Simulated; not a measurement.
The system is SnS.

```
Sn S
1.0
     2.07400   -5.74000    0.00000
     2.07400    5.74000    0.00000
     0.00000    0.00000    4.17700
Sn S
2 2
Cartesian
  2.0740 4.3624 3.1327
  2.0740 -4.3624 1.0442
  2.0740 1.7335 3.1327
  2.0740 -1.7335 1.0442
```

Measurements of this composition are mostly on another form, of space group No. 62.

Base run:

* Program: an electronic-structure code
* Functional: HSE03
* Potentials or basis: built-in PAW
* Cutoff: 420 eV (not typed: the program's choice for these potentials)
* k mesh: 4 × 4 × 4
* Occupations: fermi-dirac, width 0.05 eV
* Spin: no spin polarisation

Its results: band gap on the k mesh 1.12 eV, indirect (least direct gap 1.68 eV); pressure -2.9 GPa; largest force 0.675 eV/Å.

Q: The run is repeated on the same cell with these changes: functional from HSE03 to r2SCAN0; cutoff from 420 eV (not typed: the program's choice for these potentials) to 500 eV (not typed: the program's choice for these potentials). What comes out?

A: Band gap on the k mesh 1.98 eV, indirect (least direct gap 2.55 eV); pressure -3.5 GPa; largest force 0.850 eV/Å.

Caveats: the k mesh misses the band edges, so the gap on the mesh is wider than the one along the path; spin-orbit coupling is left out, which moves the levels of the heavy elements; the cell was measured hot, at 905 K; the PAW data sets come from PBE, with cores solved anew for the run's functional, which leaves a small shift of forces and pressure; the thresholds are loose for stress.

Wall time of the runs with 4 atoms in the input: HSE03 band structure, 16 min; r2SCAN0 band structure, 24 min. They ran on 2 threads of Intel Xeon at 2.5 GHz (Skylake/Cascade Lake). Launch command: `dft run input.yaml --threads 2 --pin off --max-ram 5632MiB --backend cpu --events-out ev --progress --plain --runs-dir out`. The times give a sense of scale, and aren't a controlled comparison. The hosts were shared with other jobs. The program was a development build.
